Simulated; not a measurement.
# CuO: the effect of target pressure

Crystal: CuO.

```
Cu O
1.0
     4.16094    0.00000    0.00000
     0.00000    4.16094    0.00000
     0.00000    0.00000    3.88764
Cu O
3 3
Direct
  0.97755 0.98817 0.96033
  0.03967 0.52611 0.51817
  0.48116 0.99342 0.50592
  0.01104 0.50282 0.97548
  0.46136 0.98875 0.98674
  0.02922 0.00073 0.55336
```

The cell comes from a database or a generator and needn't be the stable form of this composition.

The cell isn't the ideal one: all atoms moved at random, sigma 0.1 Å a component.

Alike in all runs:

* Program: an electronic-structure code
* Task: relaxation of cell and atoms
* Functional: r2SCAN
* Potentials or basis: built-in PAW
* Cutoff: 500 eV (not typed: the program's choice for these potentials)
* k mesh: 7 × 7 × 7
* Occupations: fermi-dirac, width 0.05 eV
* Spin: no spin polarisation

Each run relaxes the cell or the atoms first.

**Question.** One run gave: relaxed volume 10.18 Å³/atom. Which target pressure did it use?
A. 5 GPa
B. 2 GPa
C. 10 GPa
D. 0 GPa

**Answer.** C.

```csv
target pressure,relaxed volume (Å³/atom)
0 GPa,10.88
2 GPa,10.71
5 GPa,10.49
10 GPa,10.18
```

Caveats: the plane-wave basis is chosen anew once the cell has moved, so the energies of steps on either side of that aren't comparable; an odd number of electrons without spin polarisation forces a metal; a magnetic or distorted state may lie lower; the run has no spin polarisation; the PAW data sets come from PBE, with cores solved anew for the run's functional, which leaves a small shift of forces and pressure.

Time and hardware: 4 timed runs behind this (r2SCAN cell relaxation; inputs of 6 atoms) needed 6.8 to 9.8 min of wall time each, on 2 threads of Arm Neoverse V1. Launch command: `dft run input.yaml --threads 2 --pin off --max-ram 5632MiB --backend cpu --events-out ev --progress --plain --runs-dir out`. The hosts were shared with other jobs. The program was a development build.
